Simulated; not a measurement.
CaIn (Pm-3m)

These are results of DFT PBE, scalar-relativistic, plane waves, PAW, not measurements.

Plane waves to 420 eV, a k mesh through Γ of 12×12×12 on the computed 2-atom cell and Gaussian smearing (0.10 eV); no spin polarisation.

The structure is relaxed at this level of theory with its symmetry kept. Whether it is the stable form of this composition wasn't checked.

It takes space group Pm-3m (No. 221, cubic). Conventional cell: a = 3.862 Å, b = 3.862 Å, c = 3.862 Å, α = 90.00°, β = 90.00°, γ = 90.00°. Ca (site symmetry m-3m) is surrounded by 8 In at 3.34 Å. In (site symmetry m-3m) is surrounded by 8 Ca at 3.34 Å.

* Volume per atom: 28.81 Å³
* Formation energy from the elements' standard states (uncorrected): -0.480 eV/atom
* Kohn–Sham band gap: none (metal)
* Density of states at the Fermi level: 0.97 states/eV per cell
* Löwdin character within 0.5 eV of the Fermi level: In 5p 72 %, In 5s 7 %, unprojected 19 %
* Bulk modulus: 34 GPa
* Its pressure derivative: 4.4
* Bader charges (e): Ca (1 in the cell) 1.23, In (1 in the cell) -1.23

Cost: 11 of the runs behind this took 2.7 to 31 s of wall time each (median 3.2 s), on 1 to 2 threads of Arm Neoverse V1 (where recorded). Of these: PBE single point (8 runs), 2.7 to 15 s each on one thread; PBE cell relaxation, 11 s on 2 threads. This isn't a like-for-like benchmark. Some hosts were shared, and the program was a development build.
